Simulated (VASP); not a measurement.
**VASP 6.6.1 run: CsI**

INCAR

```
EDIFF = 1E-7
NELM = 120
LASPH = .TRUE.
ISIF = 2
SIGMA = 0.02
LREAL = .FALSE.
LCHARG = .FALSE.
ISMEAR = -1
LWAVE = .FALSE.
GGA = PE
NSW = 0
PREC = Accurate
IBRION = -1
NBANDS = 15
ENCUT = 520
```

KPOINTS

```
KPOINTS created by Atomic Simulation Environment
0
Monkhorst-Pack
6 6 6
0 0 0
```

POSCAR

```
Cs I
 1.0000000000000000
     4.6080831758790817   -0.0000000000000000    0.0000000000000000
    -0.0000000000000000    4.6080831758790817    0.0000000000000000
    -0.0000000000000000    0.0000000000000000    4.6080831758790817
 Cs  I
   1   1
Cartesian
 -0.0000000000000000  0.0000000000000000  0.0000000000000000
  2.3040415879395404  2.3040415879395404  2.3040415879395404
```

The recommended PBE PAW datasets give the neutral cell 16 valence electrons.

Command

```
mpirun -np 1 vasp_std
```

Question: Predict the outcome of this run.

Answer: It converged. Results: gap between bands v and c on the k mesh 4.37 eV; least direct gap on the k mesh 4.42 eV; pressure 0.4 GPa. Band v is the last that the valence electrons fill when counted band by band, and c is the next.

OSZICAR

```
N       E                     dE             d eps       ncg     rms          rms(c)
DAV:   1     0.877550934981E+02    0.87755E+02   -0.61566E+03   300   0.879E+02
DAV:   2     0.210616211415E+01   -0.85649E+02   -0.76339E+02   436   0.140E+02
DAV:   3    -0.547761399974E+01   -0.75838E+01   -0.75569E+01   384   0.466E+01
DAV:   4    -0.558156498553E+01   -0.10395E+00   -0.10394E+00   394   0.663E+00
DAV:   5    -0.558246118035E+01   -0.89619E-03   -0.89619E-03   426   0.605E-01    0.158E+00
DAV:   6    -0.545901483745E+01    0.12345E+00   -0.99042E-02   356   0.154E+00    0.111E+00
DAV:   7    -0.543360444524E+01    0.25410E-01   -0.10182E-01   391   0.152E+00    0.609E-01
DAV:   8    -0.543765181849E+01   -0.40474E-02   -0.12675E-02   314   0.605E-01    0.110E-01
DAV:   9    -0.543740432536E+01    0.24749E-03   -0.63259E-04   419   0.130E-01    0.508E-02
DAV:  10    -0.543749115769E+01   -0.86832E-04   -0.21992E-04   321   0.820E-02    0.353E-02
DAV:  11    -0.543748751080E+01    0.36469E-05   -0.13402E-05   384   0.174E-02    0.973E-03
DAV:  12    -0.543748860819E+01   -0.10974E-05   -0.38105E-06   349   0.126E-02    0.250E-03
DAV:  13    -0.543748866957E+01   -0.61377E-07   -0.13140E-07   311   0.228E-03
   1 F= -.54374887E+01 E0= -.54374887E+01  d E =-.378642E-10
```

The shifted mesh misses Γ, so a band edge there is missed.

On sound settings PBE gives a gap of 3.79 eV on its mesh and a pressure of 0.4 GPa for the intended cell.

The VASP run behind this (2 atoms in its input) took 15 s on one MPI rank of Intel Xeon Platinum 8488C. The host was shared with other jobs, which can slow a run.
